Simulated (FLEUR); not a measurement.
# ZrS (Fm-3m) in FLEUR: notebook, part 2 of 2

FLEUR MaX-R8.1 (later development tree). The steps go on from the part before.

## 4. Equation of state, PBE, 17.73 Å³/atom (volume scaled by 0.98)

File inp.xml:

```xml
<?xml version="1.0" encoding="UTF-8" standalone="no"?>
<fleurInput fleurInputVersion="0.39">
   <comment>
      ZrS                                                                                                 
   </comment>
   <calculationSetup>
      <cutoffs Kmax="4.35" Gmax="13.5" GmaxXC="13.5" numbands="0"/>
      <scfLoop itmax="60" minDistance="0.00001" maxIterBroyd="15" imix="Anderson" alpha="0.05" precondParam="0.0" spinf="2.0" sdNocoIR="T"/>
      <coreElectrons ctail="T" frcor="F" kcrel="0" coretail_lmax="0"/>
      <xcFunctional name="pbe" relativisticCorrections="F"/>
      <magnetism jspins="1"/>
      <soc l_soc="F" theta="0.0" phi="0.0" spav="F"/>
      <expertModes spex="0" secvar="F"/>
      <geometryOptimization l_f="F" forcealpha="1.0" forcemix="BFGS" epsdisp="0.0005" epsforce="0.0002"/>
      <ldaU l_linMix="F" mixParam="0.05" spinf="1.0"/>
   </calculationSetup>
   <cell>
      <bzIntegration valenceElectrons="18.0" mode="hist" fermiSmearingEnergy="0.00183747">
         <kPointListSelection listName="default-1"/>
         <!-- k-points included here -->
         <xi:include xmlns:xi="http://www.w3.org/2001/XInclude" href="kpts.xml"> </xi:include>
      </bzIntegration>
      <!-- symmetry operations included here -->
      <xi:include xmlns:xi="http://www.w3.org/2001/XInclude" href="sym.xml"> </xi:include>
      <bulkLattice scale="0.9932883884">
         <bravaisMatrix>
            <row-1>    0.0000000000000000     4.9605310770749993     4.9605310770749993</row-1>
            <row-2>    4.9605310770749993     0.0000000000000000     4.9605310770749993</row-2>
            <row-3>    4.9605310770749993     4.9605310770749993     0.0000000000000000</row-3>
         </bravaisMatrix>
      </bulkLattice>
   </cell>
   <atomSpecies>
      <species name="Zirconium (Zr)" element="Zr" atomicNumber="40">
         <mtSphere radius="2.55" gridPoints="869" logIncrement="0.015"/>
         <atomicCutoffs lmax="11" lnonsphr="8"/>
         <electronConfig flipSpins="F">
            <coreConfig>(1s1/2) (2s1/2) (2p1/2) (2p3/2) (3s1/2) (3p1/2) (3p3/2) (3d3/2) (3d5/2)</coreConfig>
            <valenceConfig>(4s1/2) (4p1/2) (4p3/2) (5s1/2) (4d3/2) (4d5/2)</valenceConfig>
            <stateOccupation state="(4d3/2)" spinUp="0.400000" spinDown="0.400000"/>
            <stateOccupation state="(4d5/2)" spinUp="0.600000" spinDown="0.600000"/>
         </electronConfig>
         <energyParameters s="5" p="5" d="4" f="4"/>
         <lo type="SCLO" l="0" n="4" eDeriv="0"/>
         <lo type="SCLO" l="1" n="4" eDeriv="0"/>
         <lo type="SCLO" l="1" n="4" eDeriv="1"/>
         <lo type="SCLO" l="2" n="4" eDeriv="2"/>
         <lo type="SCLO" l="3" n="4" eDeriv="2"/>
      </species>
      <species name="Sulfur (S)" element="S" atomicNumber="16">
         <mtSphere radius="1.91" gridPoints="651" logIncrement="0.018"/>
         <atomicCutoffs lmax="8" lnonsphr="6"/>
         <electronConfig flipSpins="F">
            <coreConfig>(1s1/2) (2s1/2) (2p1/2) (2p3/2)</coreConfig>
            <valenceConfig>(3s1/2) (3p1/2) (3p3/2)</valenceConfig>
            <stateOccupation state="(3p1/2)" spinUp="0.666667" spinDown="0.666667"/>
            <stateOccupation state="(3p3/2)" spinUp="1.333333" spinDown="1.333333"/>
         </electronConfig>
         <energyParameters s="3" p="3" d="3" f="4"/>
         <lo type="SCLO" l="0" n="3" eDeriv="2"/>
         <lo type="SCLO" l="1" n="3" eDeriv="2"/>
         <lo type="SCLO" l="2" n="3" eDeriv="2"/>
         <lo type="SCLO" l="3" n="4" eDeriv="2"/>
      </species>
   </atomSpecies>
   <atomGroups>
      <atomGroup species="Zirconium (Zr)">
         <relPos label="                   1">.0000000000 .0000000000 .0000000000</relPos>
         <force calculate="T" relaxXYZ="TTT"/>
      </atomGroup>
      <atomGroup species="Sulfur (S)">
         <relPos label="                   2">1.000/2.000 1.000/2.000 1.000/2.000</relPos>
         <force calculate="T" relaxXYZ="TTT"/>
      </atomGroup>
   </atomGroups>
   <output dos="F" band="F" slice="F">
      <checks vchk="F" cdinf="F"/>
      <bandDOS minEnergy="-.5*Htr" maxEnergy="0.5*Htr" sigma="0.015" storeEVData="T"/>
      <vacuumDOS vacdos="F" integ="F" star="F" nstars="0" locx1="0.0" locy1="0.0" locx2="0.0" locy2="0.0" nstm="0" tworkf="0.0"/>
      <unfoldingBand unfoldBand="F" supercellX="1" supercellY="1" supercellZ="1"/>
      <plotting iplot="0" polar="F">
         <plot TwoD="T" vec1="  1.0  0.0  0.0" vec2="  0.0  1.0  0.0" vec3="  0.0  0.0  1.0" zero="  0.0  0.0  0.0" file="plot"/>
      </plotting>
      <chargeDensitySlicing numkpt="0" minEigenval="0.0" maxEigenval="0.0" nnne="0" pallst="F"/>
      <specialOutput eonly="F"/>
      <moessbauerParams electricFieldGradient="T" isomerShift="T" coreHyperfine="T" valenceHyperfine="T"/>
      <magneticCircularDichroism mcd="F" energyLo="-10.0" energyUp="0.0"/>
   </output>
  <!-- We include the file relax.xml here to enable relaxations (see documentation) -->
  <xi:include xmlns:xi="http://www.w3.org/2001/XInclude" href="relax.xml"> <xi:fallback/> </xi:include>
</fleurInput>
```

On the command line:

```bash
inpgen -f crystal.txt -profile fastHighL
# inp.xml edited to the form shown
fleur_MPI
```

Wall time 32 s (1 thread of Arm Neoverse V1, shared host); peak memory 0.07 GiB.

Results (log left out):

```
Free energy                                           : -108805.1599 eV
Band gap on the k mesh                                : none (metal or under the smearing width)
Valence electrons inside the program's atomic spheres : Zr 9.92; S 3.70 (radii Zr 2.55, S 1.91 bohr)
```

Caveat: the plane-wave cutoff is short for the semicore states, which can make moduli rough.

## 5. Equation of state, PBE, 18.09 Å³/atom

inp.xml: that of step 4 with these lines changed.

```diff
@@ -24,3 +24,3 @@
       <xi:include xmlns:xi="http://www.w3.org/2001/XInclude" href="sym.xml"> </xi:include>
-      <bulkLattice scale="0.9932883884">
+      <bulkLattice scale="1.0000000000">
          <bravaisMatrix>
```

On the command line:

```bash
inpgen -f crystal.txt -profile fastHighL
# inp.xml edited to the form shown
fleur_MPI
```

It took 33 s on 1 thread of Arm Neoverse V1, shared host; peak memory 0.07 GiB.

The run converged. Its results:

```yaml
Free_energy: -108805.1585 eV
Band_gap_on_the_k_mesh: none (metal or under the smearing width)
Valence_electrons_inside_the_program's_atomic_spheres: Zr 9.88; S 3.69 (radii Zr 2.55, S 1.91 bohr)
```

Caveat: the plane-wave cutoff is short for the semicore states, which can make moduli rough.

## 6. Equation of state, PBE, 18.45 Å³/atom (volume scaled by 1.02)

inp.xml: that of step 5 with these lines changed.

```diff
@@ -24,3 +24,3 @@
       <xi:include xmlns:xi="http://www.w3.org/2001/XInclude" href="sym.xml"> </xi:include>
-      <bulkLattice scale="1.0000000000">
+      <bulkLattice scale="1.0066227096">
          <bravaisMatrix>
```

Potentials or basis: all-electron, FLAPW.

On the command line:

```bash
inpgen -f crystal.txt -profile fastHighL
# inp.xml edited to the form shown
fleur_MPI
```

Wall time 34 s (1 thread of Arm Neoverse V1, shared host); peak memory 0.07 GiB.

It converged, with:

| Quantity | Value |
| --- | --- |
| Free energy | -108805.1457 eV |
| Band gap on the k mesh | none (metal or under the smearing width) |
| Valence electrons inside the program's atomic spheres | Zr 9.85; S 3.67 (radii Zr 2.55, S 1.91 bohr) |

Caveat: the plane-wave cutoff is short for the semicore states, which can make moduli rough.

## 7. Equation of state, PBE, 18.81 Å³/atom (volume scaled by 1.04)

inp.xml: that of step 6 with these lines changed.

```diff
@@ -24,3 +24,3 @@
       <xi:include xmlns:xi="http://www.w3.org/2001/XInclude" href="sym.xml"> </xi:include>
-      <bulkLattice scale="1.0066227096">
+      <bulkLattice scale="1.0131594038">
          <bravaisMatrix>
```

On the command line:

```bash
inpgen -f crystal.txt -profile fastHighL
# inp.xml edited to the form shown
fleur_MPI
```

It took 35 s on 1 thread of Arm Neoverse V1, shared host; peak memory 0.07 GiB.

The run converged. Its results:

| Property | Result |
| --- | --- |
| Free energy | -108805.1228 eV |
| Band gap on the k mesh | none (metal or under the smearing width) |
| Valence electrons inside the program's atomic spheres | Zr 9.83; S 3.66 (radii Zr 2.55, S 1.91 bohr) |

Caveat: the plane-wave cutoff is short for the semicore states, which can make moduli rough.

## 8. Equation of state, PBE, 19.17 Å³/atom (volume scaled by 1.06)

inp.xml: that of step 7 with these lines changed.

```diff
@@ -24,3 +24,3 @@
       <xi:include xmlns:xi="http://www.w3.org/2001/XInclude" href="sym.xml"> </xi:include>
-      <bulkLattice scale="1.0131594038">
+      <bulkLattice scale="1.0196128224">
          <bravaisMatrix>
```

On the command line:

```bash
inpgen -f crystal.txt -profile fastHighL
# inp.xml edited to the form shown
fleur_MPI
```

Wall time 35 s (1 thread of Arm Neoverse V1, shared host); peak memory 0.07 GiB.

The run converged. Its results:

| Property | Result |
| --- | --- |
| Free energy | -108805.0907 eV |
| Band gap on the k mesh | none (metal or under the smearing width) |
| Valence electrons inside the program's atomic spheres | Zr 9.80; S 3.65 (radii Zr 2.55, S 1.91 bohr) |

Caveat: the plane-wave cutoff is short for the semicore states, which can make moduli rough.

## 9. Equation of state, PBE

Potentials or basis: all-electron, FLAPW.

No new run: the results of the series are fitted here.

What came out:

- Equilibrium volume: 17.87 Å³/atom
- Bulk modulus: 134 GPa

Energy against volume, from the lowest point:
```tsv
volume (Å³/atom)	energy (meV/atom)
17.003	18.59
17.364	5.71
17.726	0.00
18.088	0.67
18.450	7.06
18.811	18.54
19.173	34.59
```

Caveat: the plane-wave cutoff is short for the semicore states, which can make moduli rough.
